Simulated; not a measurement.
The system is SrCu2As2.

```
CELL_PARAMETERS angstrom
-2.09277 2.09277 5.41093
2.09277 -2.09277 5.41093
2.09277 2.09277 -5.41093
ATOMIC_POSITIONS crystal
Sr 0.00000 0.00000 0.00000
As 0.37027 0.37027 0.00000
As 0.62973 0.62973 0.00000
Cu 0.75000 0.25000 0.50000
Cu 0.25000 0.75000 0.50000
```

The cell is a database's computed one.

| Item | Value |
| --- | --- |
| Program | unnamed code |
| Task | relaxation of cell and atoms |
| Functional | RPBE |
| Potentials or basis | built-in PAW |
| Cutoff | 420 eV (not typed: the program's choice for these potentials) |
| k mesh | 7 × 7 × 7 |
| Occupations | fermi-dirac, width 0.05 eV |
| Spin | no spin polarisation |

At the start: volume 18.96 Å³/atom.

Where does the relaxation end?

It ends after 7 steps and the volume is 20.19 Å³/atom (+6.5 %); space group I4/mmm (No. 139, to 0.05 Å).

The path:
```tsv
step	energy change (eV)	largest force (eV/Å)	volume (Å³)
1	0.0000	0.2510	94.79
2	-0.0764	0.2002	100.33
3	-0.0837	0.0554	100.90
4	-0.0848	0.0094	100.96
5	-0.0849	0.0042	100.94
6	-0.0849	0.0004	100.97
7	-0.0865	0.0008	100.97
```

Final structure:
```cif
data_structure
_symmetry_space_group_name_H-M 'P 1'
_symmetry_Int_Tables_number 1
_cell_length_a 6.3848
_cell_length_b 6.3848
_cell_length_c 6.3848
_cell_angle_alpha 141.301
_cell_angle_beta 141.301
_cell_angle_gamma 55.883
_cell_volume 100.97
loop_
_atom_site_label
_atom_site_type_symbol
_atom_site_fract_x
_atom_site_fract_y
_atom_site_fract_z
_atom_site_occupancy
Sr1 Sr 0.00000 0.00000 0.00000 1
As1 As 0.37010 0.37010 0.00000 1
As2 As 0.62990 0.62990 0.00000 1
Cu1 Cu 0.75000 0.25000 0.50000 1
Cu2 Cu 0.25000 0.75000 0.50000 1
```

Caveat: the plane-wave basis is chosen anew once the cell has moved, so the energies of steps on either side of that aren't comparable; the PAW data sets come from PBE, with cores solved anew for the run's functional, which leaves a small shift of forces and pressure.

The RPBE cell relaxation behind this (5 atoms in its input) took 45 s (wall time) on 2 threads of Arm Neoverse V1, with a peak memory of 0.49 GiB. The command was `dft run input.yaml --threads 2 --pin off --max-ram 5632MiB --backend cpu --events-out ev --progress --plain --runs-dir out`. The host was shared, and the program was a development build.
